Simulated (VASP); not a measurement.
Runs of VASP 6.6.1 on TaCo3. The structure is cubic, space group Pm-3m (No. 221). Conventional cell: a = 3.670 Å, b = 3.670 Å, c = 3.670 Å, α = 90.00°, β = 90.00°, γ = 90.00°. Around Ta (site symmetry m-3m) lie 12 Co at 2.60 Å. Around Co (site symmetry 4/mmm) lie 4 Ta at 2.60 Å and 8 Co at 2.60 Å. 

```csv
task,level,cell,k mesh,cutoff (eV),smearing,gap on the mesh (eV),pressure (GPa),moment (μB),relaxed volume (Å³/atom)
phonons,r2SCAN,relaxed,5 × 5 × 5,600,methfessel-paxton 0.1 eV,-,-,(a),-
relaxation of cell and atoms,r2SCAN+D3(BJ),relaxed,7 × 7 × 7,600,methfessel-paxton 0.1 eV,none,-0.1,1.80,11.71
relaxation of cell and atoms,r2SCAN,relaxed,7 × 7 × 7,600,methfessel-paxton 0.1 eV,none,0.0,1.80,11.87
single point,r2SCAN,as given,7 × 7 × 7,520,fermi-dirac 0.05 eV,none,-9.2,(b),-
relaxation of cell and atoms,LAK,relaxed,7 × 7 × 7,600,methfessel-paxton 0.1 eV,none,0.0,1.84,12.59
```

Alike in all rows: potentials or basis VASP PAW PBE potentials, release 64 (Ta_pv, Co); spin collinear, ferromagnetic start.

Q: Estimate the missing entries.

A: (a) 1.75; (b) 1.81.

Caveats: the PAW data sets were made with another functional, which shifts forces and pressure a little; pairwise dispersion overbinds metals, which lowers pressure and volume (some runs).

A k mesh can miss the band edges, and the runs leave out spin-orbit coupling on Ta.

A gap of «none» marks a metal or a gap under the smearing width.

Wall times: r2SCAN single point (4 atoms), 3.7 min; r2SCAN+D3(BJ) cell relaxation (4 atoms), 14 min; LAK cell relaxation (4 atoms), 16 min; r2SCAN cell relaxation (4 atoms), 16 min; r2SCAN phonon run, 34 min. They ran on one MPI rank of Intel Xeon Platinum 8259CL (Skylake/Cascade Lake). Launch command: `mpirun -np 1 vasp_std > vasp.out`. This isn't a like-for-like benchmark. The hosts were shared with other jobs.
